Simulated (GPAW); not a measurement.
# Al (P6_3/mmc) in GPAW: notebook

One crystal, Al, is run at these levels: PBEsol, PBEsol+D3, PBEsol+D3(BJ), PBEsol+D3(BJ)+ATM, PBEsol+D4; tasks: relaxation of cell and atoms.

Everything below comes from runs of GPAW 26.7.0. Logs are shortened: lines on timing, memory, paths and dates and some standing lists are left out, and cuts for length are marked. The log counts tension as positive stress, the text compression.

**1. The structure**

Symmetry: P6_3/mmc, No. 194, hexagonal system. Conventional cell: a = 2.827 Å, b = 2.827 Å, c = 9.186 Å, α = 90.00°, β = 90.00°, γ = 120.00°. Around Al (site symmetry -6m2) lie 12 Al at 2.82 to 2.83 Å. Al (site symmetry -3m) is surrounded by 12 Al at 2.82 to 2.83 Å.

This isn't the form of Al at room conditions, which is fcc.

**2. Relaxation of cell and atoms, PBEsol**

Contents of run.py:

```python
from ase import Atoms
from ase.filters import FrechetCellFilter
from ase.io import write
from ase.optimize import BFGS
from gpaw import GPAW, PW, setup_paths

setup_paths.insert(0, '.')

atoms = Atoms(['Al', 'Al', 'Al', 'Al'],
              cell=[[2.8270770242, 0.0, 0.0],
                    [-1.4135385121, 2.4483205214, 0.0],
                    [0.0, 0.0, 9.18599307]],
              scaled_positions=[[0.6666666667, 0.3333333333, 0.75],
                                [0.0, 0.0, 0.5],
                                [0.3333333333, 0.6666666667, 0.25],
                                [0.0, 0.0, 0.0]],
              pbc=True)

calc = GPAW(mode=PW(600),
            xc='PBEsol',
            kpts={'size': (9, 9, 3), 'gamma': True},
            occupations={'name': 'fermi-dirac', 'width': 0.05},
            nbands=16,
            convergence={'density': 1e-05, 'forces': 0.0001},
            maxiter=150,
            txt='gpaw.txt')
atoms.calc = calc
opt = BFGS(FrechetCellFilter(atoms), trajectory='relax.traj', logfile='-')
done = opt.run(fmax=0.02, steps=60)
calc.write('gs.gpw')
write('result.traj', atoms)
print('Converged:', done)
print('Cell:', atoms.cell.cellpar().round(4))
print('Volume:', round(atoms.get_volume(), 4))
print(atoms.get_scaled_positions().round(5))
```

Potentials or basis: PAW data sets generated in the run's folder for this functional, pw.

Run with:

```bash
> gpaw-setup -f PBEsol Al
> OMP_NUM_THREADS=1 python run.py
```

gpaw.txt:

```text
__  _  _
 | _ |_)|_||  |
 |__||  | ||/\| - 26.7.0

Input parameters:
  mode=PW(ecut=600.0),
  convergence={'density': 1e-05, 'forces': 0.0001},
  kpts=MonkhorstPack(size=(9, 9, 3), gamma=True),
  maxiter=150,
  nbands=16,
  occupations=Occupations(name='fermi-dirac', width=0.05),
  xc=XC(name='PBEsol')

Diagonalizing LCAO Hamiltonian
Converting LCAO to pw mode

           Al

       Al

        Al

       Al

Atoms  # Å, Bohr magnetons
|   | symbol |         x |        y |        z |    initial magnetic moments |
|---|--------|-----------|----------|----------|-----------------------------|
| 0 |     Al |  1.413539 | 0.816107 | 6.889495 | ( 0.0000,  0.0000,  0.0000) |
| 1 |     Al |  0.000000 | 0.000000 | 4.592997 | ( 0.0000,  0.0000,  0.0000) |
| 2 |     Al | -0.000000 | 1.632214 | 2.296498 | ( 0.0000,  0.0000,  0.0000) |
| 3 |     Al |  0.000000 | 0.000000 | 0.000000 | ( 0.0000,  0.0000,  0.0000) |

Unit cell  # Å
| periodic |         x |        y |        z |  lengths |     angles |
|----------|-----------|----------|----------|----------|------------|
|      yes |  2.827077 | 0.000000 | 0.000000 | 2.827077 |  90.000000 |
|      yes | -1.413539 | 2.448321 | 0.000000 | 2.827077 |  90.000000 |
|      yes |  0.000000 | 0.000000 | 9.185993 | 9.185993 | 120.000000 |

Number of symmetries: 12
Symmetry operations  # r_c * U_cc + t_c -> r_c
|    | kind |            matrix            |
|----|------|------------------------------|
|  0 |  σ   |  1, 1, 0,  0,-1, 0,  0, 0, 1 |
|  1 |  S6  |  1, 1, 0, -1, 0, 0,  0, 0,-1 |
|  2 |  E   |  1, 0, 0,  0, 1, 0,  0, 0, 1 |
|  3 |  C2  |  1, 0, 0, -1,-1, 0,  0, 0,-1 |
|  4 |  C2  |  0, 1, 0,  1, 0, 0,  0, 0,-1 |
|  5 |  C3  |  0, 1, 0, -1,-1, 0,  0, 0, 1 |
|  6 |  S6  |  0,-1, 0,  1, 1, 0,  0, 0,-1 |
|  7 |  σ   |  0,-1, 0, -1, 0, 0,  0, 0, 1 |
|  8 |  σ   | -1, 0, 0,  1, 1, 0,  0, 0, 1 |
|  9 |  i   | -1, 0, 0,  0,-1, 0,  0, 0,-1 |
| 10 |  C3  | -1,-1, 0,  1, 0, 0,  0, 0, 1 |
| 11 |  C2  | -1,-1, 0,  0, 1, 0,  0, 0,-1 |
[... 147 lines left out ...]
|          3 |         2.747 |     2.000 |
|          4 |         3.101 |     2.000 |
|          5 |        11.073 |     0.000 |
|          6 |        11.086 |     0.000 |
|          7 |        18.334 |     0.000 |
|          8 |        18.334 |     0.000 |
|          9 |        18.495 |     0.000 |
|         10 |        18.496 |     0.000 |
|         11 |        19.457 |     0.000 |
|         12 |        20.104 |     0.000 |
|        ... |               |           |
|         15 |        20.406 |     0.000 |

No gap
No difference between direct/indirect transitions

Stress tensor  # eV/Ang^3
|         x |         y |         z |
|-----------|-----------|-----------|
| -0.003522 | -0.000000 |  0.000000 |
| -0.000000 | -0.003522 | -0.000000 |
|  0.000000 | -0.000000 | -0.026201 |

Forces  # eV/Ang
|        x |        y |        z |
|----------|----------|----------|
| -0.00000 | -0.00000 |  0.00000 |  # Al   0
|  0.00000 |  0.00000 |  0.00000 |  # Al   1
|  0.00000 |  0.00000 | -0.00000 |  # Al   2
|  0.00000 |  0.00000 |  0.00000 |  # Al   3
[... 7 lines left out ...]
        Al

       Al

Atoms  # Å, Bohr magnetons
|   | symbol |         x |        y |        z |    initial magnetic moments |
|---|--------|-----------|----------|----------|-----------------------------|
| 0 |     Al |  1.413821 | 0.816270 | 6.899750 | ( 0.0000,  0.0000,  0.0000) |
| 1 |     Al | -0.000000 | 0.000000 | 4.599833 | ( 0.0000,  0.0000,  0.0000) |
| 2 |     Al | -0.000000 | 1.632540 | 2.299917 | ( 0.0000,  0.0000,  0.0000) |
| 3 |     Al |  0.000000 | 0.000000 | 0.000000 | ( 0.0000,  0.0000,  0.0000) |

Unit cell  # Å
| periodic |         x |        y |        z |  lengths |     angles |
|----------|-----------|----------|----------|----------|------------|
|      yes |  2.827642 | 0.000000 | 0.000000 | 2.827642 |  90.000000 |
|      yes | -1.413821 | 2.448810 | 0.000000 | 2.827642 |  90.000000 |
|      yes | -0.000000 | 0.000000 | 9.199667 | 9.199667 | 120.000000 |

Number of symmetries: 12
[... 54 lines left out ...]
| 1 |     Al | -0.000000 | 0.000000 |  4.688946 | ( 0.0000,  0.0000,  0.0000) |
| 2 |     Al | -0.000000 | 1.635880 |  2.344473 | ( 0.0000,  0.0000,  0.0000) |
| 3 |     Al | -0.000000 | 0.000000 | -0.000000 | ( 0.0000,  0.0000,  0.0000) |

Unit cell  # Å
| periodic |         x |         y |        z |  lengths |     angles |
|----------|-----------|-----------|----------|----------|------------|
|      yes |  2.833427 | -0.000000 | 0.000000 | 2.833427 |  90.000000 |
|      yes | -1.416713 |  2.453819 | 0.000000 | 2.833427 |  90.000000 |
|      yes | -0.000000 |  0.000000 | 9.377892 | 9.377892 | 120.000000 |

Number of symmetries: 12
Symmetry operations  # r_c * U_cc + t_c -> r_c
|    | kind |            matrix            |
|----|------|------------------------------|
|  0 |  σ   |  1, 1, 0,  0,-1, 0,  0, 0, 1 |
|  1 |  S6  |  1, 1, 0, -1, 0, 0,  0, 0,-1 |
|  2 |  E   |  1, 0, 0,  0, 1, 0,  0, 0, 1 |
|  3 |  C2  |  1, 0, 0, -1,-1, 0,  0, 0,-1 |
|  4 |  C2  |  0, 1, 0,  1, 0, 0,  0, 0,-1 |
|  5 |  C3  |  0, 1, 0, -1,-1, 0,  0, 0, 1 |
|  6 |  S6  |  0,-1, 0,  1, 1, 0,  0, 0,-1 |
|  7 |  σ   |  0,-1, 0, -1, 0, 0,  0, 0, 1 |
|  8 |  σ   | -1, 0, 0,  1, 1, 0,  0, 0, 1 |
|  9 |  i   | -1, 0, 0,  0,-1, 0,  0, 0,-1 |
| 10 |  C3  | -1,-1, 0,  1, 0, 0,  0, 0, 1 |
| 11 |  C2  | -1,-1, 0,  0, 1, 0,  0, 0,-1 |
[... 187 lines left out ...]
Atoms  # Å, Bohr magnetons
|   | symbol |         x |        y |         z |    initial magnetic moments |
|---|--------|-----------|----------|-----------|-----------------------------|
| 0 |     Al |  1.416381 | 0.817748 |  7.032597 | ( 0.0000,  0.0000,  0.0000) |
| 1 |     Al | -0.000000 | 0.000000 |  4.688398 | ( 0.0000,  0.0000,  0.0000) |
| 2 |     Al | -0.000000 | 1.635496 |  2.344199 | ( 0.0000,  0.0000,  0.0000) |
| 3 |     Al | -0.000000 | 0.000000 | -0.000000 | ( 0.0000,  0.0000,  0.0000) |

Unit cell  # Å
| periodic |         x |         y |        z |  lengths |     angles |
|----------|-----------|-----------|----------|----------|------------|
|      yes |  2.832762 | -0.000000 | 0.000000 | 2.832762 |  90.000000 |
|      yes | -1.416381 |  2.453244 | 0.000000 | 2.832762 |  90.000000 |
|      yes | -0.000000 |  0.000000 | 9.376796 | 9.376796 | 120.000000 |

Number of symmetries: 12
Symmetry operations  # r_c * U_cc + t_c -> r_c
|    | kind |            matrix            |
|----|------|------------------------------|
|  0 |  σ   |  1, 1, 0,  0,-1, 0,  0, 0, 1 |
|  1 |  S6  |  1, 1, 0, -1, 0, 0,  0, 0,-1 |
|  2 |  E   |  1, 0, 0,  0, 1, 0,  0, 0, 1 |
|  3 |  C2  |  1, 0, 0, -1,-1, 0,  0, 0,-1 |
|  4 |  C2  |  0, 1, 0,  1, 0, 0,  0, 0,-1 |
|  5 |  C3  |  0, 1, 0, -1,-1, 0,  0, 0, 1 |
|  6 |  S6  |  0,-1, 0,  1, 1, 0,  0, 0,-1 |
|  7 |  σ   |  0,-1, 0, -1, 0, 0,  0, 0, 1 |
|  8 |  σ   | -1, 0, 0,  1, 1, 0,  0, 0, 1 |
|  9 |  i   | -1, 0, 0,  0,-1, 0,  0, 0,-1 |
| 10 |  C3  | -1,-1, 0,  1, 0, 0,  0, 0, 1 |
| 11 |  C2  | -1,-1, 0,  0, 1, 0,  0, 0,-1 |
[... 185 lines left out ...]
Atoms  # Å, Bohr magnetons
|   | symbol |         x |        y |         z |    initial magnetic moments |
|---|--------|-----------|----------|-----------|-----------------------------|
| 0 |     Al |  1.414132 | 0.816449 |  7.035417 | ( 0.0000,  0.0000,  0.0000) |
| 1 |     Al | -0.000000 | 0.000000 |  4.690278 | ( 0.0000,  0.0000,  0.0000) |
| 2 |     Al | -0.000000 | 1.632899 |  2.345139 | ( 0.0000,  0.0000,  0.0000) |
| 3 |     Al | -0.000000 | 0.000000 | -0.000000 | ( 0.0000,  0.0000,  0.0000) |

Unit cell  # Å
| periodic |         x |        y |         z |  lengths |     angles |
|----------|-----------|----------|-----------|----------|------------|
|      yes |  2.828264 | 0.000000 | -0.000000 | 2.828264 |  90.000000 |
|      yes | -1.414132 | 2.449348 |  0.000000 | 2.828264 |  90.000000 |
|      yes | -0.000000 | 0.000000 |  9.380555 | 9.380555 | 120.000000 |

Number of symmetries: 12
Symmetry operations  # r_c * U_cc + t_c -> r_c
|    | kind |            matrix            |
|----|------|------------------------------|
|  0 |  σ   |  1, 1, 0,  0,-1, 0,  0, 0, 1 |
|  1 |  S6  |  1, 1, 0, -1, 0, 0,  0, 0,-1 |
|  2 |  E   |  1, 0, 0,  0, 1, 0,  0, 0, 1 |
|  3 |  C2  |  1, 0, 0, -1,-1, 0,  0, 0,-1 |
|  4 |  C2  |  0, 1, 0,  1, 0, 0,  0, 0,-1 |
|  5 |  C3  |  0, 1, 0, -1,-1, 0,  0, 0, 1 |
|  6 |  S6  |  0,-1, 0,  1, 1, 0,  0, 0,-1 |
|  7 |  σ   |  0,-1, 0, -1, 0, 0,  0, 0, 1 |
|  8 |  σ   | -1, 0, 0,  1, 1, 0,  0, 0, 1 |
|  9 |  i   | -1, 0, 0,  0,-1, 0,  0, 0,-1 |
| 10 |  C3  | -1,-1, 0,  1, 0, 0,  0, 0, 1 |
| 11 |  C2  | -1,-1, 0,  0, 1, 0,  0, 0,-1 |
[... 168 lines left out ...]
Forces  # eV/Ang
|        x |        y |        z |
|----------|----------|----------|
| -0.00000 | -0.00000 |  0.00000 |  # Al   0
|  0.00000 |  0.00000 |  0.00000 |  # Al   1
|  0.00000 |  0.00000 | -0.00000 |  # Al   2
|  0.00000 |  0.00000 |  0.00000 |  # Al   3

# Writing to gs.gpw (mode='')
```

It took 59 s on 1 thread of Intel Xeon Platinum 8488C (Sapphire Rapids), shared host; peak memory 0.23 GiB.

Results:

```
Free energy                            : -16.2925 eV
Relaxed volume                         : 16.25 Å³/atom
Relaxed cell                           : a = 2.828 Å, b = 2.828 Å, c = 9.381 Å, α = 90.00°, β = 90.00°, γ = 120.00°
Space group after relaxing (to 0.05 Å) : P6_3/mmc (No. 194)
Energy gained by relaxing              : 5.0 meV/atom
Ionic steps                            : 6
Pressure after relaxing                : 0.0 GPa
Band gap on the k mesh                 : none (metal or under the smearing width)
```

The path:
```
step  energy change (eV)  largest force (eV/Å)  pressure (GPa)  volume (Å³)
   1              0.0000                0.0000            1.78        63.58
   2             -0.0025                0.0000            1.61        63.70
   3             -0.0193                0.0000           -0.49        65.39
   4             -0.0194                0.0000           -0.26        65.20
   5             -0.0195                0.0000           -0.22        65.16
   6             -0.0199                0.0000            0.02        64.98
```

Final structure:
```
Al
1.0
     2.82826    0.00000    0.00000
    -1.41413    2.44935    0.00000
     0.00000    0.00000    9.38056
Al
4
Cartesian
  1.4141 0.8164 7.0354
  0.0000 0.0000 4.6903
  0.0000 1.6329 2.3451
  0.0000 0.0000 0.0000
```

Levels at points of the mesh, in eV from the Fermi level:
```tsv
k point	band 2	band 3	band 4	band 5	band 6	band 7	band 8	band 9	band 10	band 11
(0.00, 0.00, 0.00)	-9.49	-9.49	-4.66	-4.51	3.26	3.27	11.10	11.10	11.26	11.26
```

Caveat: the real-space grid changes only in steps as the cell moves.

(Continued in part 2 of 2.)
